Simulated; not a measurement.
Geometry optimisation: input, command and trajectory.

```yaml
crystal:
  lattice:
    - [2.5074012568, 1.4476487906, 4.77467]
    - [-2.5074012568, 1.4476487906, 4.77467]
    - [0.0, -2.8952975812, 4.77467]
  atoms:
    - { symbol: Mn, position: [0.63612, 0.63612, 0.63612], spin: 4.45 }
    - { symbol: Mn, position: [0.36388, 0.36388, 0.36388], spin: 4.45 }
    - { symbol: Ge, position: [0.84313, 0.84313, 0.84313] }
    - { symbol: Ge, position: [0.15687, 0.15687, 0.15687] }
    - { symbol: O, position: [0.796, 0.0418, 0.4401] }
    - { symbol: O, position: [0.0418, 0.4401, 0.796] }
    - { symbol: O, position: [0.4401, 0.796, 0.0418] }
    - { symbol: O, position: [0.204, 0.9582, 0.5599] }
    - { symbol: O, position: [0.9582, 0.5599, 0.204] }
    - { symbol: O, position: [0.5599, 0.204, 0.9582] }
basis:
  ecutwfc: 420
kpoints:
  mp_grid: { grid: [6, 6, 6] }
hamiltonian:
  xc: pbe
scf:
  occupations: { method: gaussian, width: 0.1 }
  lower_state_search: "off"
output:
  forces: true
  stress: true
  eigenvalues: true
  populations: true
magnetization:
  spin_polarized: true
relax:
  adjacent_minimum: "off"
  f_tol: 0.04
  max_steps: 70
  cell: { stress_tol: 0.4 }
```

```bash
dft run input.yaml --threads 1 --pin off --max-ram 2560MiB --backend cpu --events-out ev --progress --plain --runs-dir out
```

Computed with DFT PBE, scalar-relativistic, plane waves, PAW.

Of 6 frames 6 are shown, positions in Å and forces in eV/Å; the SCF threshold varies from step to step. Steps run on the plane waves of an earlier cell, with a Pulay correction in the pressure. The basis is chosen afresh for the last frame, the zero of the energies, and at times for earlier ones too; energy and pressure can step there, also at an unchanged geometry. Here that happened at step 6 (-2 meV/atom, 0.4 GPa); frames between the last choice of the basis and such a step carry an error that grows, as the cell changes, to that size.

```xyz
10
Lattice="2.5074 1.4476 4.7747 -2.5074 1.4476 4.7747 0.0000 -2.8953 4.7747" Properties=species:S:1:pos:R:3:forces:R:3 pbc="T T T" step=1 free_energy_over_end_meV_per_atom=15.13 pressure_GPa=8.56
Mn    0.0000    0.0000    9.1118    0.0000    0.0000   -0.2509
Mn    0.0000    0.0000    5.2122    0.0000    0.0000    0.2509
Ge    0.0000    0.0000   12.0770    0.0000    0.0000    0.0059
Ge    0.0000    0.0000    2.2470    0.0000    0.0000   -0.0059
O     1.8911   -0.0614    6.1016   -0.3944   -0.0022   -0.5152
O    -0.9987   -1.6070    6.1016    0.1953    0.3427   -0.5152
O    -0.8924    1.6684    6.1016    0.1991   -0.3405   -0.5152
O    -1.8911    0.0614    8.2225    0.3944    0.0022    0.5152
O     0.9987    1.6070    8.2225   -0.1953   -0.3427    0.5152
O     0.8924   -1.6684    8.2225   -0.1991    0.3405    0.5152
10
Lattice="2.5291 1.4602 4.8044 -2.5291 1.4602 4.8044 0.0000 -2.9204 4.8044" Properties=species:S:1:pos:R:3:forces:R:3 pbc="T T T" step=2 free_energy_over_end_meV_per_atom=4.91 pressure_GPa=3.24
Mn    0.0000    0.0000    9.1586    0.0000    0.0000   -0.1997
Mn    0.0000    0.0000    5.2545    0.0000    0.0000    0.1997
Ge    0.0000    0.0000   12.1487    0.0000    0.0000   -0.0016
Ge    0.0000    0.0000    2.2643    0.0000    0.0000    0.0016
O     1.9002   -0.0585    6.1368   -0.2169   -0.0421   -0.2752
O    -1.0008   -1.6164    6.1368    0.0720    0.2089   -0.2752
O    -0.8994    1.6749    6.1368    0.1449   -0.1668   -0.2752
O    -1.9002    0.0585    8.2763    0.2169    0.0421    0.2752
O     1.0008    1.6164    8.2763   -0.0720   -0.2089    0.2752
O     0.8994   -1.6749    8.2763   -0.1449    0.1668    0.2752
10
Lattice="2.5420 1.4676 4.8240 -2.5420 1.4676 4.8240 0.0000 -2.9353 4.8240" Properties=species:S:1:pos:R:3:forces:R:3 pbc="T T T" step=3 free_energy_over_end_meV_per_atom=2.48 pressure_GPa=0.03
Mn    0.0000    0.0000    9.1796    0.0000    0.0000   -0.0983
Mn    0.0000    0.0000    5.2924    0.0000    0.0000    0.0983
Ge    0.0000    0.0000   12.1994    0.0000    0.0000   -0.0128
Ge    0.0000    0.0000    2.2726    0.0000    0.0000    0.0128
O     1.9037   -0.0609    6.1551   -0.0479    0.0111   -0.0158
O    -1.0046   -1.6182    6.1551    0.0335    0.0359   -0.0158
O    -0.8991    1.6791    6.1551    0.0144   -0.0470   -0.0158
O    -1.9037    0.0609    8.3169    0.0479   -0.0111    0.0158
O     1.0046    1.6182    8.3169   -0.0335   -0.0359    0.0158
O     0.8991   -1.6791    8.3169   -0.0144    0.0470    0.0158
10
Lattice="2.5454 1.4696 4.8141 -2.5454 1.4696 4.8141 0.0000 -2.9392 4.8141" Properties=species:S:1:pos:R:3:forces:R:3 pbc="T T T" step=4 free_energy_over_end_meV_per_atom=2.34 pressure_GPa=-0.18
Mn    0.0000    0.0000    9.1513    0.0000    0.0000   -0.0575
Mn    0.0000    0.0000    5.2910    0.0000    0.0000    0.0575
Ge    0.0000    0.0000   12.1737    0.0000    0.0000   -0.0119
Ge    0.0000    0.0000    2.2686    0.0000    0.0000    0.0119
O     1.9044   -0.0601    6.1414   -0.0123   -0.0013    0.0038
O    -1.0043   -1.6192    6.1414    0.0050    0.0113    0.0038
O    -0.9002    1.6793    6.1414    0.0073   -0.0100    0.0038
O    -1.9044    0.0601    8.3009    0.0123    0.0013   -0.0038
O     1.0043    1.6192    8.3009   -0.0050   -0.0113   -0.0038
O     0.9002   -1.6793    8.3009   -0.0073    0.0100   -0.0038
10
Lattice="2.5440 1.4688 4.8223 -2.5440 1.4688 4.8223 0.0000 -2.9376 4.8223" Properties=species:S:1:pos:R:3:forces:R:3 pbc="T T T" step=5 free_energy_over_end_meV_per_atom=2.30 pressure_GPa=-0.08
Mn    0.0000    0.0000    9.1513    0.0000    0.0000    0.0018
Mn    0.0000    0.0000    5.3155    0.0000    0.0000   -0.0018
Ge    0.0000    0.0000   12.1871    0.0000    0.0000    0.0095
Ge    0.0000    0.0000    2.2797    0.0000    0.0000   -0.0095
O     1.9053   -0.0577    6.1531   -0.0239   -0.0204   -0.0032
O    -1.0026   -1.6212    6.1531   -0.0057    0.0309   -0.0032
O    -0.9027    1.6789    6.1531    0.0296   -0.0105   -0.0032
O    -1.9053    0.0577    8.3137    0.0239    0.0204    0.0032
O     1.0026    1.6212    8.3137    0.0057   -0.0309    0.0032
O     0.9027   -1.6789    8.3137   -0.0296    0.0105    0.0032
10
Lattice="2.5440 1.4688 4.8223 -2.5440 1.4688 4.8223 0.0000 -2.9376 4.8223" Properties=species:S:1:pos:R:3:forces:R:3 pbc="T T T" step=6 free_energy_over_end_meV_per_atom=0.00 pressure_GPa=0.27
Mn    0.0000    0.0000    9.1513    0.0000    0.0000    0.0015
Mn    0.0000    0.0000    5.3155    0.0000    0.0000   -0.0015
Ge    0.0000    0.0000   12.1871    0.0000    0.0000    0.0094
Ge    0.0000    0.0000    2.2797    0.0000    0.0000   -0.0094
O     1.9053   -0.0577    6.1531   -0.0245   -0.0212   -0.0043
O    -1.0026   -1.6212    6.1531   -0.0061    0.0318   -0.0043
O    -0.9027    1.6789    6.1531    0.0306   -0.0106   -0.0043
O    -1.9053    0.0577    8.3137    0.0245    0.0212    0.0043
O     1.0026    1.6212    8.3137    0.0061   -0.0318    0.0043
O     0.9027   -1.6789    8.3137   -0.0306    0.0106    0.0043
```

It took 4 min on 1 thread of Arm Neoverse V1, with other jobs on the host, peak memory 0.69 GiB.

The k mesh is coarse. Moments started parallel, and an antiferromagnetic order may lie lower.